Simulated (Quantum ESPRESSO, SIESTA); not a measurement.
This is a calculation of TiSeS for SIESTA 5.4.2. Atoms were shifted at random by some hundredths of an Å from the given cell, which wasn't relaxed again for these runs. The cell comes from a database or a generator and needn't be the stable form of this composition.

TiSeS.fdf

```
SystemName                      TiSeS
SystemLabel                     TiSeS
NumberOfSpecies                 3
NumberOfAtoms                   3
%block ChemicalSpeciesLabel
  1  34 Se
  2  22 Ti
  3  16 S
%endblock ChemicalSpeciesLabel

LatticeConstant                 1.0 Ang
%block LatticeVectors
     3.4882679803     0.0000000000     0.0000000000
    -1.7441339901     3.0209286861     0.0000000000
     0.0000000000     0.0000000000     6.1818937500
%endblock LatticeVectors
AtomicCoordinatesFormat         Fractional
%block AtomicCoordinatesAndAtomicSpecies
     0.6671300000     0.3216940000     0.2439620000  1  Se
     0.3251480000     0.6568700000     0.9934580000  2  Ti
     0.0138260000     0.0243400000     0.7710970000  3  S
%endblock AtomicCoordinatesAndAtomicSpecies

%block kgrid.MonkhorstPack
    9   0   0  0.0
    0   9   0  0.0
    0   0   5  0.0
%endblock kgrid.MonkhorstPack
XC.Functional                   GGA
XC.Authors                      PBEsol
PAO.BasisSize                   DZP
PAO.EnergyShift                 0.003 Ry
Mesh.Cutoff                     800 Ry
OccupationFunction              FD
ElectronicTemperature           0.05 eV
MaxSCFIterations                120
SCF.MustConverge                false
SCF.Mixer.Method                Pulay
SCF.Mixer.Weight                0.25
SCF.Mixer.History               8
SCF.DM.Tolerance                5.0e-05
SCF.H.Tolerance                 1.0e-03 eV
WriteForces                     true
Charge.Mulliken                 end
%block PAO.Basis
  Se 4
  n=4 0 2
    5.129 0.000
  n=4 1 2
    6.708 0.000
  n=3 2 2
    2.662 0.000
  n=4 2 1
    6.708
  Ti 5
  n=3 0 2
    3.151 0.000
  n=4 0 2
    8.703 0.000
  n=3 1 2
    3.568 0.000
  n=4 1 1
    8.703
  n=3 2 2
    6.267 0.000
%endblock PAO.Basis
```

Potentials or basis: PseudoDojo 0.4 standard (PBEsol files), converted to PSML, two zetas on semicore shells, DZP (energy shift 0.003 Ry; two zetas on semicore shells).

The run is started by

```bash
$ siesta < TiSeS.fdf > TiSeS.out 2>&1
```

Task: Translate it to Quantum ESPRESSO 7.5. Potentials or basis there: GBRV 1.5 PBEsol, cutoff 612 eV.

Result: As run (cutoffs and basis follow the program's own potentials, and thresholds, step limits or extra output files can differ):

pw.in

```
&CONTROL
  calculation = 'scf'
  prefix = 'pwscf'
  outdir = './tmp'
  pseudo_dir = './pseudo'
  tprnfor = .true.
  tstress = .true.
  disk_io = 'nowf'
/
&SYSTEM
  ibrav = 0
  nat = 3
  ntyp = 3
  ecutwfc = 45
  ecutrho = 360
  nbnd = 19
  occupations = 'smearing'
  smearing = 'fd'
  degauss = 0.00367493
/
&ELECTRONS
  conv_thr = 6d-10
  electron_maxstep = 120
  mixing_beta = 0.5
/
ATOMIC_SPECIES
Se    78.9710 se_pbesol_v1.uspp.F.UPF
Ti    47.8670 ti_pbesol_v1.4.uspp.F.UPF
S     32.0600 s_pbesol_v1.4.uspp.F.UPF
CELL_PARAMETERS angstrom
   3.4882679803    0.0000000000    0.0000000000
  -1.7441339901    3.0209286861    0.0000000000
   0.0000000000    0.0000000000    6.1818937500
ATOMIC_POSITIONS crystal
Se     0.6671300000    0.3216940000    0.2439620000
Ti     0.3251480000    0.6568700000    0.9934580000
S      0.0138260000    0.0243400000    0.7710970000
K_POINTS automatic
9 9 5 0 0 0
```

Potentials or basis: GBRV 1.5 PBEsol.

Run with:

```sh
$ OMP_NUM_THREADS=1 mpirun -n 2 pw.x -nk 2 -in pw.in > pw.out
```

Both were run:

|  | SIESTA | Quantum ESPRESSO |
| --- | --- | --- |
| Pressure | -1.2 GPa | -2.5 GPa |
| Energy over the undisturbed cell | 17.7 meV/atom | 14.3 meV/atom |

The potentials hold 34 and 24 valence electrons a cell.

Pressure is positive in compression.

Wall times with 3 atoms in the input: PBEsol single point in Quantum ESPRESSO, 97 s on 2 MPI ranks of Intel Xeon Platinum 8259CL (Skylake/Cascade Lake). Time covers all that its run computed. The hosts were shared with other jobs.
